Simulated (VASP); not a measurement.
## SnS: dielectric tensor with PBE

Crystal: SnS.

```
Sn S
1.0
     0.00000    3.26514    3.26514
     3.26514    0.00000    3.26514
     3.26514    3.26514    0.00000
Sn S
1 1
Direct
  0.00000 0.00000 0.00000
  0.25000 0.25000 0.25000
```

Measurements of this composition are mostly on another form, of space group No. 62.

```yaml
Program: VASP 6.6.1
Task: dielectric tensor
Functional: PBE
Potentials_or_basis: VASP PAW PBE potentials, release 64 (Sn_d, S)
Cutoff: 800 eV
k_mesh: 12 × 12 × 12
Occupations: gaussian, width 0.01 eV
Spin: no spin polarisation
Further_INCAR_settings: ALGO = Normal; EDIFF = 1e-08
```

```yaml
Band_gap_on_the_k_mesh: 0.18 eV, indirect (least direct gap 0.74 eV)
Electronic_dielectric_tensor_diagonal: 9.62
Born_charges_mean_of_the_diagonal: Sn +2.48; S -2.48 e
```

Levels at points of the mesh, in eV from the valence-band top:
| k point | band 8 | band 9 | band 10 | band 11 | band 12 | band 13 |
| --- | --- | --- | --- | --- | --- | --- |
| (0.00, 0.00, 0.00) | -2.38 | -2.38 | -2.38 | 1.81 | 1.81 | 1.81 |
| (0.50, 0.00, 0.00) | -2.86 | -2.86 | -2.04 | 2.50 | 2.50 | 3.18 |
| (0.50, 0.50, 0.00) | -3.53 | -3.53 | -0.57 | 0.18 | 4.46 | 4.46 |

Electronic dielectric tensor:
```
9.62 0.00 0.00
0.00 9.62 0.00
0.00 0.00 9.62
```

Born effective charge tensors (e):
atom 1, Sn
```
2.48 0.00 0.00
0.00 2.48 0.00
0.00 0.00 2.48
```
atom 2, S
```
-2.48  0.00  0.00
 0.00 -2.48  0.00
 0.00  0.00 -2.48
```

It took 49 min on 1 thread of AMD EPYC 9R14 (Zen 4), on a shared host, peak memory 1.3 GiB.

Caveat: the gap is small at this level, which inflates the dielectric constant; spin-orbit coupling is left out, which moves the levels of the heavy elements. A k mesh can miss the band edges.
